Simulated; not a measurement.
# GdGa2: relaxing the atoms in a fixed cell

The start is GdGa2, a database structure at a slightly changed volume. Where does it settle when we relax the atoms in a fixed cell, and what is it like there?

Method: DFT, PBE, with U_eff = 4.89 eV on Gd f, collinear spin, plane waves, PAW.

## 1. The system as given

The structure is hexagonal, space group P6/mmm (No. 191). Conventional cell: a = 4.266 Å, b = 4.266 Å, c = 4.179 Å, α = 90.00°, β = 90.00°, γ = 120.00°. Gd (site symmetry 6/mmm) is surrounded by 12 Ga at 3.23 Å. Around Ga (site symmetry -6m2) lie 3 Ga at 2.46 Å.

As a file:

```
CELL_PARAMETERS angstrom
4.26569 0.00000 0.00000
-4.26569 7.38839 0.00000
0.00000 0.00000 4.17882
ATOMIC_POSITIONS crystal
Gd 0.00000 0.00000 0.00000
Gd 0.00000 0.50000 0.00000
Ga 0.33330 0.33335 0.50000
Ga 0.33330 0.83335 0.50000
Ga 0.66660 0.16665 0.50000
Ga 0.66660 0.66665 0.50000
```

The first density is read from a saved solution for the starting cell.

## 2. The relaxation

input.yaml

```yaml
crystal:
  lattice:
    - [4.265686, 0.0, 0.0]
    - [-4.265686, 7.38839441, 0.0]
    - [0.0, 0.0, 4.17881671]
  atoms:
    - { symbol: Gd, position: [0.0, 0.0, 0.0], spin: 7.0 }
    - { symbol: Gd, position: [0.0, 0.5, 0.0], spin: -7.0 }
    - { symbol: Ga, position: [0.3333, 0.33335, 0.5] }
    - { symbol: Ga, position: [0.3333, 0.83335, 0.5] }
    - { symbol: Ga, position: [0.6666, 0.16665, 0.5] }
    - { symbol: Ga, position: [0.6666, 0.66665, 0.5] }
  symmetry: { detect: false, time_reversal: true }
kpoints:
  mp_grid: { grid: [6, 3, 6], shift: [0, 0, 0] }
magnetization:
  spin_polarized: true
scf:
  occupations: { method: gaussian, width: 0.1663 }
  lower_state_search: "off"
hamiltonian:
  pseudopotentials: { kind: paw }
  xc: pbe
  hubbard:
    projectors: all-electron-ortho-atomic
    sites: [{ species: Gd, l: f, u_eff: 4.89 }]
basis:
  ecutwfc: 420
  fft_grid_basis: typed
relax:
  max_steps: 60
output:
  forces: true
  stress: true
  eigenvalues: true
  bader: true
  populations: true
  elf: true
  write_potential: true
  volumetric_format: npy
  dos:
    e_range: [-12, 8]
    de: 0.05
    projected: { site_lists: { Ga: [Ga], Gd: [Gd] } }
  write_density: true
checkpoint:
  read: saved_state
```

The run is started by

```console
$ dft run input.yaml --threads 2 --pin off --max-ram 4096MiB --backend cpu --events-out ev --progress --plain --runs-dir out
```

**Question.** What will these runs give? Wanted: moves; energy gained; largest move; pressure left in the fixed cell; character; Bader charges; net moment; largest moment.

As calculated:

| quantity | value |
| --- | --- |
| moves | 2 |
| energy gained | 0.2 meV/atom |
| largest move | 0.00 Å |
| space group (0.01 Å), before / after | P6/mmm / P6/mmm |
| pressure left in the fixed cell | -1.1 GPa |
| character | metal |
| density of states, mean within 0.25 eV of the Fermi level | 2.7 per eV per cell |
| Bader charges | Gd +1.40, Ga -0.70 e |
| net moment | 0.00 μB per cell |
| largest moment | 7.23 μB on Gd (Bader basin) |

**Reading.** In the fixed cell the atoms end where they began within the cell. It is a metal; within 0.25 eV of the Fermi level the density of states averages 2.7 per eV per cell, mostly Gd d (61 %) and Ga p (34 %). The moments, up to 7.23 μB on Gd, are compensated: the net moment is 0.00 μB per cell against 14.75 μB of absolute spin density. Gd loses most charge (+1.40 e on average) and Ga gains most (-0.70 e).

Keep in mind: the program displaced the start to leave a saddle point; one start, so the state may not be the lowest; wide smearing; the SCF threshold is loose for a stress.

Time and hardware: the run behind this (6 atoms in its input) took 6.1 min (wall time) on 2 threads of Arm Neoverse V1. The host was shared, so the time is rough. The program was a development build.
